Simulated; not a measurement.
**Formation energy of SbAs**

Computed with an electronic-structure code (plane waves, PAW, 420 eV cutoff): PBE, scalar-relativistic, no spin polarisation, Γ-centred 10×10×10 mesh, 0.05 eV Gaussian smearing; PAW files: the program's generated set soft_2.

The chain of runs began from a cell as deposited in COD, expanded in volume. The relaxation kept the space group but changed the cell's proportions, one axis by 5 % at equal volume, so the results may not describe the measured structure. At a tolerance of 0.15 Å the relaxed cell reads as Fm-3m. The database's entry of this formula in the relaxed cell's space group, R-3m, has axes of 4.026 × 4.026 × 10.837 Å and 25.35 Å³/atom (1991), the relaxed one 4.120 × 4.120 × 10.230 Å and 25.07.

Symmetry: R-3m, No. 166, trigonal system. Conventional cell: a = 4.120 Å, b = 4.120 Å, c = 10.230 Å, α = 90.00°, β = 90.00°, γ = 120.00°. Sb (site symmetry -3m) is surrounded by 6 As at 2.93 Å. As (site symmetry -3m) is surrounded by 6 Sb at 2.93 Å. (Neighbours are counted to 15 % beyond the shortest distance.)

The elements were computed in their standard states with the same datasets, cutoff and functional. Absolute energies hang on the potentials; compare differences alone.

Energy of the relaxed cell (2 atoms, smearing extrapolated to zero): -11340.513 eV. Elements, in eV/atom: Sb -6484.489, As -4856.136.

Question: What is the formation energy?

Answer: [-11340.513 − (1 × -6484.489 + 1 × -4856.136)] / 2 = 0.06 eV/atom, or 5 kJ per mole of atoms.

The value is for 0 K, without zero-point energy. A positive value means that this structure is unstable even against the elements at this level.

These numbers lack spin–orbit coupling.

Time and hardware: the PBE single point behind this (2 atoms in its input) took 13 s (wall time) on 2 threads of Arm Neoverse V2, with a peak memory of 0.49 GiB. Launch command: `dft run input.yaml --threads 2 --pin off --max-ram 2662MiB --backend cpu --events-out ev --progress --plain --runs-dir out`. The host was shared, so the time is rough. The program was a development build.
